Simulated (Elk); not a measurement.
**CuAu: a sweep of one setting**

```
CELL_PARAMETERS angstrom
1.44306 0.83315 4.25617
-1.44306 0.83315 4.25617
0.00000 -1.66630 4.25617
ATOMIC_POSITIONS crystal
Cu 0.50000 0.50000 0.50000
Au 0.00000 0.00000 0.00000
```

Atoms are numbered in the order listed.

Structure from Materials Project entry mp-1225677 (possibly hypothetical), not relaxed further.

Spin–orbit coupling is left out, though it moves levels of the heavy atoms by tenths of an eV or more.

Sphere radii of the base run: Cu 2.15, Au 2.51 bohr.

The calculation used Elk 11.2.3 with local patches, DFT, PBE, all-electron APW+lo, Dirac cores, scalar-relativistic bands.

Settings: a Γ-centred 12×12×12 k mesh, Fermi–Dirac smearing of 0.0272 eV, R·Kmax = 8 on the mean sphere radius, lmax = 10, no spin polarisation; no run of a second program bears this one out, and levels, gaps and moments can depend on Elk's basis and start. One setting is then changed at a time. Where lmaxapw falls under 7, lmaxo is cut to it too; an energy that falls with a smaller angular cutoff is a truncation error, not a better state.

```tsv
lmaxapw	free energy less the base's (meV/atom)	Vzz Au2 (10²¹ V/m²)	Cu1 1s below the Fermi level (eV)	charge in the sphere of Cu1 (e)	loops	basis size at Γ
10 (base)	0.0	6.42	8846.61	27.608	20	195
4	?	?	8846.66	27.608	20	195
5	-100	6.36	8846.62	27.609	20	195
6	-37.3	6.44	8846.61	27.610	20	195
12	0.8	6.42	8846.61	27.608	20	195
```

(1) Fill in "free energy less the base's (meV/atom)" for the row "4".

(2) Fill in "Vzz Au2 (10²¹ V/m²)" for the row "4".

Answers

(1) -328.

(2) 6.11.

Time and hardware: 5 timed runs behind this (inputs of 2 atoms) needed 57 s to 3.8 min of wall time each (median 83 s), on one thread (processor not recorded).
